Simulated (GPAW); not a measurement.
Runs of GPAW 26.7.0 on As. The structure is cubic, space group Pm-3m (No. 221). Conventional cell: a = 2.704 Å, b = 2.704 Å, c = 2.704 Å, α = 90.00°, β = 90.00°, γ = 90.00°. As (site symmetry m-3m) is surrounded by 6 As at 2.70 Å. This isn't the form of As at room conditions, which is rhombohedral.

```csv
task,level,potentials or basis,cell,k mesh,cutoff (eV),smearing,maxiter,optimizer,fmax,max steps,convergence,gap on the mesh (eV),pressure (GPa),relaxed volume (Å³/atom)
relaxation of cell and atoms,LDA,"the program's PAW data sets (release 1.2.1) made for this functional, pw",relaxed,10 × 10 × 10,600,fermi-dirac 0.05 eV,150,BFGS,0.02 eV/Å,60,density=1e-05 forces=0.0001,none,0.1,19.07
single point,PBEsol,"PAW data sets generated in the run's folder for this functional, pw",as given,10 × 10 × 10,600,gaussian 0.02 eV,150,-,-,-,-,none,-1.4,-
single point,LDA,"the program's PAW data sets (release 1.2.1) made for this functional, pw",as given,8 × 8 × 8,500,fermi-dirac 0.05 eV,120,-,-,-,default,none,-2.0,-
relaxation of cell and atoms,r2SCAN,"GPAW PAW data sets (gpaw-data 1.2.1), pw",relaxed,10 × 10 × 10,600,fermi-dirac 0.05 eV,150,BFGS,0.02 eV/Å,60,density=1e-05 forces=0.0001,none,-0.2,19.73
single point,PBEsol,"PAW data sets generated in the run's folder for this functional, pw",cell strained at random at fixed volume,10 × 10 × 10,600,fermi-dirac 0.1 eV,150,-,-,-,-,none,-1.4,-
relaxation of cell and atoms,PBEsol+D4,"PAW data sets generated in the run's folder for this functional, pw",relaxed,10 × 10 × 10,600,fermi-dirac 0.05 eV,150,BFGS,0.02 eV/Å,60,density=1e-05 forces=0.0001,none,0.1,18.96
band structure,LDA,"the program's PAW data sets (release 1.2.1) made for this functional, pw",as given,10 × 10 × 10,600,fermi-dirac 0.05 eV,150,-,-,-,-,-,-3.1,-
relaxation of cell and atoms,PBEsol+D3,"PAW data sets generated in the run's folder for this functional, pw",relaxed,10 × 10 × 10,600,fermi-dirac 0.05 eV,150,BFGS,0.02 eV/Å,60,density=1e-05 forces=0.0001,none,0.1,(b)
relaxation of cell and atoms,PBEsol+D3(BJ),"PAW data sets generated in the run's folder for this functional, pw",relaxed,10 × 10 × 10,600,fermi-dirac 0.05 eV,150,BFGS,0.02 eV/Å,60,density=1e-05 forces=0.0001,none,0.0,(a)
relaxation of cell and atoms,PBEsol,"PAW data sets generated in the run's folder for this functional, pw",relaxed,10 × 10 × 10,600,fermi-dirac 0.05 eV,150,BFGS,0.02 eV/Å,60,density=1e-05 forces=0.0001,none,0.0,19.43
relaxation of cell and atoms,PBEsol+D3(BJ)+ATM,"PAW data sets generated in the run's folder for this functional, pw",relaxed,10 × 10 × 10,600,fermi-dirac 0.05 eV,150,BFGS,0.02 eV/Å,60,density=1e-05 forces=0.0001,none,0.2,(c)
```

Alike in all rows: no spin polarisation.

Q: Estimate the missing entries.

A: (a) 18.73; (b) 19.16; (c) 18.79.

Caveats: the real-space grid changes only in steps as the cell moves (some runs); pairwise dispersion overbinds metals, which lowers pressure and volume (some runs); the cutoff is short for stress and forces, so pressures can be off by a GPa or more (some runs); the PAW data sets were made with another functional, which shifts forces and pressure a little (some runs).

A k mesh can miss the band edges, and the runs leave out spin-orbit coupling on As.

A gap of «none» marks a metal or a gap under the smearing width.

Not every run made on this cell is shown here.

Time and hardware: 11 timed runs behind this took 2.7 to 36 s of wall time each (median 11 s), on one thread of Arm Neoverse V1 or Arm Neoverse V2. Of these: LDA single point, 2.7 s; LDA cell relaxation, 9.4 s; PBEsol cell relaxation, 11 s; PBEsol+D4 cell relaxation, 13 s; PBEsol+D3(BJ) cell relaxation, 14 s; r2SCAN cell relaxation, 23 s. The times give a sense of scale, and aren't a controlled comparison. The hosts were shared, so the times are rough.
